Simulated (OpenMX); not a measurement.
# TaRu (P4/mmm) in OpenMX: reference runs

Aim: a first look at TaRu with PBE, on the cell as given and on a disturbed one.

All numbers are computed with OpenMX 3.8.5; they aren't measurements. Logs are shortened: lines on timing, memory, paths and dates and some standing lists are left out, and cuts for length are marked.

## 1. The crystal as given

Symmetry: P4/mmm, No. 123, tetragonal system. The conventional cell has a = 3.053 Å, b = 3.053 Å, c = 3.389 Å, α = 90.00°, β = 90.00°, γ = 90.00°. Around Ta (site symmetry 4/mmm) lie 8 Ru at 2.74 Å and 4 Ta at 3.05 Å. Ru (site symmetry 4/mmm) has 8 Ta at 2.74 Å and 4 Ru at 3.05 Å as nearest neighbours.

## 2. Single point, PBE

Input file TaRu.dat:

```
System.CurrrentDirectory             ./
System.Name                          TaRu
DATA.PATH                            ./DFT_DATA13
level.of.stdout                      1
level.of.fileout                     0
Species.Number                       2
<Definition.of.Atomic.Species
  Ta  Ta7.0-s3p2d2f1         Ta_PBE13
  Ru  Ru7.0-s3p2d2           Ru_PBE13
Definition.of.Atomic.Species>

Atoms.Number                         2
Atoms.SpeciesAndCoordinates.Unit     FRAC
<Atoms.SpeciesAndCoordinates
    1  Ta    0.5000000000    0.5000000000    0.5000000000   6.500  6.500
    2  Ru    0.0000000000    0.0000000000    0.0000000000   7.000  7.000
Atoms.SpeciesAndCoordinates>

Atoms.UnitVectors.Unit               Ang
<Atoms.UnitVectors
     3.0530000000    0.0000000000    0.0000000000
     0.0000000000    3.0530000000    0.0000000000
     0.0000000000    0.0000000000    3.3890000000
Atoms.UnitVectors>

scf.XcType                           GGA-PBE
scf.SpinPolarization                 off
scf.ElectronicTemperature            580.226
scf.energycutoff                     400.0
scf.maxIter                          100
scf.EigenvalueSolver                 band
scf.Kgrid                            9 9 9
scf.Mixing.Type                      rmm-diisk
scf.Init.Mixing.Weight               0.05
scf.Min.Mixing.Weight                0.001
scf.Max.Mixing.Weight                0.3
scf.Mixing.History                   25
scf.Mixing.StartPulay                8
scf.criterion                        1.0e-8
scf.stress.tensor                    on
MD.Type                              nomd
```

Potentials or basis: OpenMX 2013 PBE set, Ta7.0-s3p2d2f1, Ru7.0-s3p2d2, grid cutoff 400 Ry.

The run is started by

```
$ openmx TaRu.dat -nt 1 > TaRu.std
```

TaRu.out:

```text
Required cutoff energy (Ryd) for 3D-grids = 400.0000
      Used cutoff energy (Ryd) for 3D-grids = 384.2850, 384.2850, 385.0161
  Num. of grids of a-, b-, and c-axes = 36, 36, 40

  Num.Grid1.    36
  Num.Grid2.    36
  Num.Grid3.    40

  Cell_Volume =    213.167840088229 (Bohr^3)
  GridVol     =      0.004112033952 (Bohr^3)
  Cell vectors (bohr) of the grid cell (gtv)
    gtv_a =  0.160259262309,  0.000000000000,  0.000000000000
    gtv_b =  0.000000000000,  0.160259262309,  0.000000000000
    gtv_c =  0.000000000000,  0.000000000000,  0.160107034382
    |gtv_a| =  0.160259262309
    |gtv_b| =  0.160259262309
    |gtv_c| =  0.160107034382

***********************************************************

***********************************************************
                  SCF history at MD= 1
***********************************************************

   SCF=   1  NormRD=  1.000000000000  Uele= -28.303227334683
   SCF=   2  NormRD=  1.439327671425  Uele= -28.407292942352
   SCF=   3  NormRD=  1.368854718951  Uele= -28.432646571436
   SCF=   4  NormRD=  0.834860765230  Uele= -28.687925639495
   SCF=   5  NormRD=  0.564176903081  Uele= -28.883750208726
   SCF=   6  NormRD=  0.359119968795  Uele= -29.022853509182
   SCF=   7  NormRD=  0.238998565739  Uele= -29.096245269437
   SCF=   8  NormRD=  0.157539709507  Uele= -29.141846967994
   SCF=   9  NormRD=  0.111846384115  Uele= -29.186956807878
   SCF=  10  NormRD=  0.030194057197  Uele= -29.204578749232
   SCF=  11  NormRD=  0.000551344049  Uele= -29.197391367772
   SCF=  12  NormRD=  0.000192532310  Uele= -29.197567072402
   SCF=  13  NormRD=  0.000023432390  Uele= -29.197528354010
   SCF=  14  NormRD=  0.000002567034  Uele= -29.197516883734
   SCF=  15  NormRD=  0.000000189859  Uele= -29.197517706757
   SCF=  16  NormRD=  0.000000017250  Uele= -29.197517676245
   SCF=  17  NormRD=  0.000000002591  Uele= -29.197517671201

***********************************************************
        Total energy (Hartree) at MD = 1
***********************************************************

  Uele.        -29.197517671201

  Ukin.         47.510688384416
  UH0.       -2057.750965920200
  UH1.           0.022200912611
  Una.         -54.680960746531
  Unl.           0.848923014351
  Uxc0.        -15.419097325873
  Uxc1.        -15.419097325873
  Ucore.      1955.068471786548
  Uhub.          0.000000000000
  Ucs.           0.000000000000
  Uzs.           0.000000000000
  Uzo.           0.000000000000
  Uef.           0.000000000000
  UvdW           0.000000000000
  Utot.       -139.819837220551

  Note:
[... 19 lines left out ...]
  (see also PRB 72, 045121(2005) for the energy contributions)

  Chemical potential (Hartree)      -0.194156888279

***********************************************************
           Eigenvalues (Hartree) of SCF KS-eq.
***********************************************************

   Chemical Potential (Hatree) =  -0.19415688827941
   Number of States            =  26.99999999999994
   Eigenvalues
              Up-spin           Down-spin

   kloop=0
   k1=  -0.44444 k2=  -0.44445 k3=  -0.44444

    1   -2.69776406227954  -2.69776406227954
    2   -1.77705467540487  -1.77705467540487
    3   -1.77700319924571  -1.77700319924571
    4   -1.77052000839898  -1.77052000839898
    5   -1.50768643289007  -1.50768643289007
    6   -1.50757627260088  -1.50757627260088
[... 13 lines left out ...]
   20    0.16120204848813   0.16120204848813
   21    0.16959659494773   0.16959659494773
   [... 24 higher levels ...]

   kloop=1
   k1=  -0.44444 k2=  -0.44445 k3=  -0.33333

    1   -2.69776221276989  -2.69776221276989
    2   -1.77739444718716  -1.77739444718716
    3   -1.77736268182318  -1.77736268182318
    4   -1.77035123608006  -1.77035123608006
    5   -1.50748114312737  -1.50748114312737
    6   -1.50744318133777  -1.50744318133777
[... 13 lines left out ...]
   20    0.12420347308826   0.12420347308826
   21    0.19179948855462   0.19179948855462
   [... 24 higher levels ...]

   [... 362 further k-points ...]

   kloop=364
   k1=   0.00000 k2=  -0.00000 k3=   0.00000

    1   -2.69903280698281  -2.69903280698281
    2   -1.77282339916926  -1.77282339916926
    3   -1.77282328601975  -1.77282328601975
    4   -1.77190870143680  -1.77190870143680
    5   -1.49915664255427  -1.49915664255427
    6   -1.49406511517150  -1.49406511517150
[... 13 lines left out ...]
   20    0.14878753440364   0.14878753440364
   21    0.14878754144837   0.14878754144837
   [... 24 higher levels ...]

***********************************************************
                   Mulliken populations
***********************************************************

  Total spin moment (muB)   0.000000000

                    Up spin      Down spin     Sum           Diff
      1   Ta      6.443059175  6.443059175  12.886118351   0.000000000
      2   Ru      7.056940825  7.056940825  14.113881649   0.000000000

 Sum of MulP: up   =    13.50000 down          =    13.50000
              total=    27.00000 ideal(neutral)=    27.00000

  Decomposed Mulliken populations

    1   Ta          Up spin      Down spin     Sum           Diff
            multiple
  s           0    1.002927806  1.002927806   2.005855612   0.000000000
   sum over m      1.002927806  1.002927806   2.005855612   0.000000000
  s           1    0.389226866  0.389226866   0.778453731   0.000000000
   sum over m      0.389226866  0.389226866   0.778453731   0.000000000
  s           2   -0.013704063 -0.013704063  -0.027408126   0.000000000
   sum over m     -0.013704063 -0.013704063  -0.027408126   0.000000000
   sum over m+mul  1.378450608  1.378450608   2.756901217   0.000000000
  px          0    0.997880519  0.997880519   1.995761038   0.000000000
  py          0    0.997880513  0.997880513   1.995761027   0.000000000
  pz          0    0.998312813  0.998312813   1.996625626   0.000000000
   sum over m      2.994073845  2.994073845   5.988147690   0.000000000
  px          1    0.118522120  0.118522120   0.237044240   0.000000000
  py          1    0.118522698  0.118522698   0.237045395   0.000000000
  pz          1    0.117525279  0.117525279   0.235050558   0.000000000
   sum over m      0.354570096  0.354570096   0.709140192   0.000000000
   sum over m+mul  3.348643941  3.348643941   6.697287882   0.000000000
  d3z^2-r^2   0    0.281640435  0.281640435   0.563280870   0.000000000
  dx^2-y^2    0    0.330874358  0.330874358   0.661748717   0.000000000
  dxy         0    0.313481281  0.313481281   0.626962562   0.000000000
  dxz         0    0.354562013  0.354562013   0.709124026   0.000000000
  dyz         0    0.354562883  0.354562883   0.709125766   0.000000000
   sum over m      1.635120970  1.635120970   3.270241940   0.000000000
  d3z^2-r^2   1   -0.017699190 -0.017699190  -0.035398381   0.000000000
  dx^2-y^2    1   -0.019217861 -0.019217861  -0.038435721   0.000000000
  dxy         1   -0.017667300 -0.017667300  -0.035334600   0.000000000
  dxz         1   -0.018344486 -0.018344486  -0.036688972   0.000000000
  dyz         1   -0.018344642 -0.018344642  -0.036689284   0.000000000
   sum over m     -0.091273479 -0.091273479  -0.182546958   0.000000000
   sum over m+mul  1.543847491  1.543847491   3.087694982   0.000000000
  f5z^2-3r^2  0    0.021723137  0.021723137   0.043446273   0.000000000
  f5xz^2-xr^2 0    0.025583928  0.025583928   0.051167856   0.000000000
  f5yz^2-yr^2 0    0.025584008  0.025584008   0.051168015   0.000000000
  fzx^2-zy^2  0    0.039185291  0.039185291   0.078370582   0.000000000
  fxyz        0    0.011473892  0.011473892   0.022947784   0.000000000
  fx^3-3*xy^2 0    0.024283412  0.024283412   0.048566823   0.000000000
  f3yx^2-y^3  0    0.024283468  0.024283468   0.048566936   0.000000000
   sum over m      0.172117135  0.172117135   0.344234270   0.000000000
   sum over m+mul  0.172117135  0.172117135   0.344234270   0.000000000

    2   Ru          Up spin      Down spin     Sum           Diff
            multiple
  s           0    0.282898062  0.282898062   0.565796124   0.000000000
   sum over m      0.282898062  0.282898062   0.565796124   0.000000000
  s           1    0.007132238  0.007132238   0.014264475   0.000000000
   sum over m      0.007132238  0.007132238   0.014264475   0.000000000
  s           2    0.001678064  0.001678064   0.003356129   0.000000000
   sum over m      0.001678064  0.001678064   0.003356129   0.000000000
   sum over m+mul  0.291708364  0.291708364   0.583416729   0.000000000
  px          0    0.994852857  0.994852857   1.989705714   0.000000000
  py          0    0.994852866  0.994852866   1.989705732   0.000000000
  pz          0    0.993892554  0.993892554   1.987785108   0.000000000
   sum over m      2.983598277  2.983598277   5.967196553   0.000000000
  px          1    0.111863574  0.111863574   0.223727147   0.000000000
  py          1    0.111864207  0.111864207   0.223728414   0.000000000
  pz          1    0.100289001  0.100289001   0.200578003   0.000000000
   sum over m      0.324016782  0.324016782   0.648033564   0.000000000
   sum over m+mul  3.307615059  3.307615059   6.615230118   0.000000000
  d3z^2-r^2   0    0.639794421  0.639794421   1.279588842   0.000000000
  dx^2-y^2    0    0.592768240  0.592768240   1.185536480   0.000000000
  dxy         0    0.772197330  0.772197330   1.544394661   0.000000000
  dxz         0    0.743451039  0.743451039   1.486902078   0.000000000
  dyz         0    0.743451241  0.743451241   1.486902481   0.000000000
   sum over m      3.491662271  3.491662271   6.983324542   0.000000000
  d3z^2-r^2   1   -0.006946501 -0.006946501  -0.013893002   0.000000000
  dx^2-y^2    1   -0.017145594 -0.017145594  -0.034291187   0.000000000
  dxy         1   -0.002594166 -0.002594166  -0.005188332   0.000000000
  dxz         1   -0.003679280 -0.003679280  -0.007358561   0.000000000
  dyz         1   -0.003679329 -0.003679329  -0.007358657   0.000000000
   sum over m     -0.034044869 -0.034044869  -0.068089739   0.000000000
   sum over m+mul  3.457617402  3.457617402   6.915234803   0.000000000

***********************************************************
       xyz-coordinates (Ang) and forces (Hartree/Bohr)
***********************************************************

<coordinates.forces
  2
    1    Ta     1.52650   1.52650   1.69450  -0.000000000142  0.000000000000 -0.000000000000
    2    Ru     0.00000   0.00000   0.00000   0.000000000142  0.000000000000  0.000000000000
coordinates.forces>

***********************************************************
       Fractional coordinates of the final structure
***********************************************************

     1     Ta     0.50000000000000   0.50000000000000   0.50000000000000
     2     Ru     0.00000000000000   0.00000000000000   0.00000000000000
```

It took 11 min on 1 thread of Intel Xeon at 2.50GHz (Skylake/Cascade Lake), shared host; peak memory 0.81 GiB.

What came out:

- Free energy: -3804.7058 eV
- Pressure: 3.5 GPa
- Band gap on the k mesh: none (metal or under the smearing width)
- Mulliken charges: Ta +0.11; Ru -0.11 e

Caveat: Mulliken charges move with the basis; the basis of atomic orbitals isn't converged, which shifts pressures, moduli and gaps.

## 3. Single point, PBE (atoms moved at random, drawn with an rms of 0.05 Å)

Changes to TaRu.dat since step 2:

```diff
@@ -4,3 +4,3 @@
 level.of.stdout                      1
-level.of.fileout                     0
+level.of.fileout                     1
 Species.Number                       2
@@ -14,4 +14,4 @@
 <Atoms.SpeciesAndCoordinates
-    1  Ta    0.5000000000    0.5000000000    0.5000000000   6.500  6.500
-    2  Ru    0.0000000000    0.0000000000    0.0000000000   7.000  7.000
+    1  Ta    0.5018360000    0.5088510000    0.4846810000   6.500  6.500
+    2  Ru    0.0010170000   -0.0066490000   -0.0035920000   7.000  7.000
 Atoms.SpeciesAndCoordinates>
```

Potentials or basis: OpenMX 2013 PBE set, Ta7.0-s3p2d2f1, Ru7.0-s3p2d2, grid cutoff 400 Ry.

The run is started by

```
$ openmx TaRu.dat -nt 1 > TaRu.std
```

Wall time 9.8 min (1 thread of Intel Xeon at 2.50GHz (Skylake/Cascade Lake), shared host); peak memory 0.82 GiB.

Results (log left out):

```yaml
Free_energy: -3804.6926 eV
Pressure: 3.8 GPa
Largest_force: 0.416 eV/Å
Band_gap_on_the_k_mesh: none (metal or under the smearing width)
Mulliken_charges: Ta +0.11; Ru -0.11 e
```

Forces on the atoms (eV/Å):
```
Ta  -0.017 -0.297  0.290
Ru   0.015  0.298 -0.285
```

Levels at points of the mesh, in eV from the Fermi level:
| k point | band 10 | band 11 | band 12 | band 13 | band 14 | band 15 | band 16 | band 17 |
| --- | --- | --- | --- | --- | --- | --- | --- | --- |
| (0.00, 0.00, 0.00) | -5.70 | -2.42 | -2.41 | -1.59 | 0.43 | 1.77 | 4.31 | 4.39 |

Caveat: Mulliken charges move with the basis; the basis of atomic orbitals isn't converged, which shifts pressures, moduli and gaps. Spin-orbit coupling is left out, which matters for the levels of Ta.
